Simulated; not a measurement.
This input for LaPtGe was spoiled on purpose:

```yaml
crystal:
  lattice:
    - [-2.1509717314, 2.1509717314, 7.5766130463]
    - [2.1509717314, -2.1509717314, 7.5766130463]
    - [2.1509717314, 2.1509717314, -7.5766130463]
  atoms:
    - { symbol: Ge, position: [0.6693632169, 0.1693632169, 0.5] }
    - { symbol: Ge, position: [0.9193632169, 0.9193632169, 0.0] }
    - { symbol: La, position: [0.2494240917, 0.7494240917, 0.5] }
    - { symbol: La, position: [0.4994240917, 0.4994240917, 0.0] }
    - { symbol: Pt, position: [0.8352116914, 0.3352116914, 0.5] }
    - { symbol: Pt, position: [0.0852116914, 0.0852116914, 0.0] }
basis:
  ecutwfc: "120 eV"
  ecutrho_ratio: 4
kpoints:
  mp_grid: { grid: [10, 10, 10] }
hamiltonian:
  xc: pbe
scf:
  occupations: { method: gaussian, width: 0.05 }
  max_iter: 80
output:
  forces: true
  stress: true
```

Launched as:
```sh
dft run input.yaml --threads 4 --pin off --max-ram 7168MiB --backend cpu --events-out ev --progress --plain --runs-dir out
```

Problem. What is wrong with it?

Solution. A cutoff far too low. Against the sound input: basis.ecutwfc: 420 → "120 eV" (the cap on iterations is only a precaution).

What the program printed:

```
Warning: basis.ecutwfc = 120 eV is below the records' recommended 420 eV, and the density's cutoff is lower with it unless basis.ecutrho_ratio is high enough to keep the records' density cutoff: compare with a run at a higher cutoff
Warning: basis.ecutrho_ratio = 4 (ecutrho = 480 eV) is below the records' recommended 1680 eV
```

```
SCF iter   1: F=—  HF=-45804.796738 eV  |F-HF|=—  |Δ(HF+E_count)|=         —  Δρ=5.01e-1  dr2=3.69e2
SCF iter   2: F=—  HF=-45642.860544 eV  |F-HF|=—  |Δ(HF+E_count)|=    1.62e2  Δρ=1.97e-1  dr2=6.51e1
SCF iter   3: F=—  HF=-45612.548072 eV  |F-HF|=—  |Δ(HF+E_count)|=    3.03e1  Δρ=3.22e-2  dr2=2.41e0
SCF iter   4: F=—  HF=-45611.847287 eV  |F-HF|=—  |Δ(HF+E_count)|=   7.01e-1  Δρ=8.01e-3  dr2=1.53e-1
SCF iter   5: F=—  HF=-45611.821336 eV  |F-HF|=—  |Δ(HF+E_count)|=   2.60e-2  Δρ=3.70e-3  dr2=3.78e-2
SCF iter   6: F=—  HF=-45611.809277 eV  |F-HF|=—  |Δ(HF+E_count)|=   1.21e-2  Δρ=8.58e-4  dr2=1.41e-3
SCF iter   7: F=—  HF=-45611.809099 eV  |F-HF|=—  |Δ(HF+E_count)|=   1.78e-4  Δρ=2.16e-4  dr2=8.67e-5
SCF iter   8: F=—  HF=-45611.802744 eV  |F-HF|=—  |Δ(HF+E_count)|=   6.36e-3  Δρ=8.26e-5  dr2=9.84e-6
SCF iter   9: F=—  HF=-45611.802742 eV  |F-HF|=—  |Δ(HF+E_count)|=   1.66e-6  Δρ=2.10e-5  dr2=5.93e-7
SCF iter  10: F=-45611.802742 eV  HF=-45611.802742 eV  |F-HF|=1.94e-9  |Δ(HF+E_count)|=   1.25e-7  Δρ=4.01e-6  dr2=3.00e-8
```

```
SCF 1 converged in 10 iterations: F = -45611.802742 eV  dr2 = 3.00e-8
SCF converged after 10 iterations
Free energy (F): -45611.802742 eV
E sigma→0 (E₀):  -45611.800635 eV
Entropy (-TS):   -0.004215 eV (-0.702 meV/atom)
Fermi energy:    14.117144 eV
--- Forces (eV/Å), atoms counted from 1 ---
  atom   1  Ge     0.00000000     0.00000000     0.17983356
  atom   2  Ge     0.00000000     0.00000000     0.17983356
  atom   3  La     0.00000000     0.00000000    -0.45069143
  atom   4  La     0.00000000     0.00000000    -0.45069143
  atom   5  Pt     0.00000000     0.00000000     0.27261064
  atom   6  Pt     0.00000000     0.00000000     0.27261064
--- Stress (GPa, compression-positive) ---
      -27.634756       0.000000       0.000000
        0.000000     -27.634756       0.000000
        0.000000       0.000000     -25.686557
  P = ⅓ Tr σ = -26.9854 GPa (-269.854 kbar)
```

The run converged all the same; its pressure of -27 GPa shows the fault against the sound run's. Its energy lies 88490 meV/atom from the sound one. It ran for 3 s on 4 threads of Intel(R) Xeon(R) 6975P-C (Granite Rapids), with other jobs on the host, peak memory 0.47 GiB. The run before the change (PBE, 420 eV, 10×10×10 mesh) gave:

```tsv
run	P (GPa)	gap on the mesh (eV)	cell moment (μB)	largest force component (eV/Å)
sound	0.0	metal	–	0.004
spoiled	-27.0	metal	–	0.451
```

The chain of runs began from a structure of the Materials Project database, expanded in volume; all values here are this work's own. Such entries can be computed or ordered models and not known phases.
